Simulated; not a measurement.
S on an O site in HfSiO4, calculated

Level of theory: PBEsol, no spin polarisation, scalar-relativistic; plane waves to 420 eV (PAW set soft_2), k-mesh 2×2×2.

The relaxed host crystal (Kohn–Sham gap 5.37 eV):

```yaml
crystal:
  lattice:
    - [-3.29101, 3.29101, 2.98307]
    - [3.29101, -3.29101, 2.98307]
    - [3.29101, 3.29101, -2.98307]
  atoms:
    - { symbol: Hf, position: [0.00000, 0.00000, 0.00000] }
    - { symbol: Hf, position: [0.75000, 0.25000, 0.50000] }
    - { symbol: Si, position: [0.25000, 0.75000, 0.50000] }
    - { symbol: Si, position: [0.50000, 0.50000, 0.00000] }
    - { symbol: O, position: [0.13333, 0.31813, 0.81521] }
    - { symbol: O, position: [0.06813, 0.75292, 0.68479] }
    - { symbol: O, position: [0.06813, 0.38333, 0.31521] }
    - { symbol: O, position: [0.50292, 0.31813, 0.18479] }
    - { symbol: O, position: [0.68187, 0.49708, 0.81521] }
    - { symbol: O, position: [0.61667, 0.93187, 0.68479] }
    - { symbol: O, position: [0.24708, 0.93187, 0.31521] }
    - { symbol: O, position: [0.68187, 0.86667, 0.18479] }
```

Supercell of 36 atoms, rows of the matrix [[-1,0,-1],[0,-1,-1],[-1,-1,1]] times the cell vectors; S on an O site at (0.133, 0.318, 0.815) in fractions of the cell above. Atoms are relaxed at the host's cell.

How does the lattice relax around the defect, and where do the electrons go?

Distances from the S atom (Å), by shell of the perfect crystal:

```
shell      perfect crystal    relaxed, charge 0
 1 Si                 1.63                 1.97
 1 Hf                 2.11                 2.28
 1 Hf                 2.25                 2.47
  2 O  2.45 (2.43 to 2.46)  2.56 (2.51 to 2.61)
```

```
charge  gap of the cell on the mesh (eV)           carriers
     0                              4.13  none in the bands
```

On this mesh the host's own supercell has a gap of 5.38 eV.

Formation energy of the neutral defect: 5.87 eV, taking atoms from and to the elements' standard states (no corrections for gases), so it belongs to those chemical potentials alone.

Relaxed cell at charge 0:

```
HfSiO4 S_O charge 0
1.0
     0.0000   -6.5820    0.0000
    -6.5820    0.0000    0.0000
     3.2910    3.2910   -8.9492
Hf Si S O
6 6 1 23
Direct
  0.3425 0.3387 0.6773
  0.9888 0.9966 0.9933
  0.6725 0.6670 0.3339
  0.0819 0.5830 0.1659
  0.7876 0.2558 0.5116
  0.4138 0.9175 0.8349
  0.5833 0.0838 0.1677
  0.2540 0.7514 0.5029
  0.9220 0.4184 0.8367
  0.5011 0.5018 0.0037
  0.1120 0.1553 0.3107
  0.8366 0.8334 0.6667
  0.4189 0.2204 0.4408
  0.0792 0.8956 0.7912
  0.7468 0.5601 0.1202
  0.6661 0.9544 0.2848
  0.3087 0.6290 0.6258
  0.9839 0.2919 0.9541
  0.6661 0.3303 0.2848
  0.3087 0.9968 0.6258
  0.9839 0.6623 0.9541
  0.3775 0.5625 0.1249
  0.0464 0.2289 0.4578
  0.7061 0.8920 0.7841
  0.0597 0.2871 0.1981
  0.7845 0.9586 0.5475
  0.4402 0.6267 0.8830
  0.3322 0.0273 0.0546
  0.0099 0.6898 0.3796
  0.6784 0.3592 0.7184
  0.6935 0.0185 0.0369
  0.3781 0.6904 0.3808
  0.0511 0.3594 0.7188
  0.4402 0.2563 0.8830
  0.0597 0.9110 0.1981
  0.7845 0.5889 0.5475
```

Caveats: semilocal functionals make gaps too small, which shifts levels too; small supercell, so energies and levels can be off by tenths of an eV; the atoms kept the symmetry of the start, so a distorted state could lie lower.

Time and hardware: 4 of the runs behind this (inputs of 12 to 36 atoms) took 3.5 to 51 s of wall time each, on 8 threads of Arm Neoverse V1. Of these: PBEsol single point (36 atoms), 3.5 s; PBEsol cell relaxation (12 atoms), 24 s; PBEsol relaxation (36 atoms), 51 s. Launch command: `dft run input.yaml --threads 8 --pin off --max-ram 16384MiB --backend cpu --events-out ev --progress --plain --runs-dir out`. Each time covers all that its run computed. The machines were shared with other jobs. The program was a development build.
